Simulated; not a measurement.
# Notes on K2PdCl4

```
Cl K Pd
1.0
     7.08732    0.00000    0.00000
     0.00000    7.08732    0.00000
     0.00000    0.00000    4.11536
Cl K Pd
4 2 1
Direct
  0.23214 0.23214 0.00000
  0.76786 0.23214 0.00000
  0.76786 0.76786 0.00000
  0.23214 0.76786 0.00000
  0.00000 0.50000 0.50000
  0.50000 0.00000 0.50000
  0.00000 0.00000 0.00000
```

Level: r2SCAN, spin-orbit coupling; 500 eV; 4×4×6 Γ-centred mesh; fermi-dirac occupations (width 0.0326 eV); the program, fixed geometry.

The state carries no moments; the state need not be the lowest.

(1) Which atom feels the largest force, and which way?

(2) What is the character of the valence top and the conduction bottom?

(3) Which element gives electrons and which takes them?

(4) Is there a gap, and of what kind?

Origin: a database entry at a rescaled volume. Caveats: the exchange-correlation potential is rough where the density is thin.

Answers

(1) The largest is on Cl1 (and as large on other atoms): 0.08 eV/Å, components (-0.06, -0.06, 0.00). It makes 0° with the line to a nearest neighbour, Pd7 at 2.33 Å, pointing towards it.

(2) Within 0.7 eV of the edges, the states project mainly on Pd d (66 %) and Cl p (31 %) below the gap and on Cl p (48 %) and Pd d (46 %) above it.

(3) Bader charges in e: K +0.87, Pd +0.64, Cl -0.60. In the mean K gives up most and Cl takes most.

(4) The gap is 1.65 eV, indirect (the least direct gap found is 1.70 eV).

Time and hardware: the run behind this (7 atoms in its input) needed 3.4 min (wall time) on 4 threads (processor not recorded). The program was a development build.
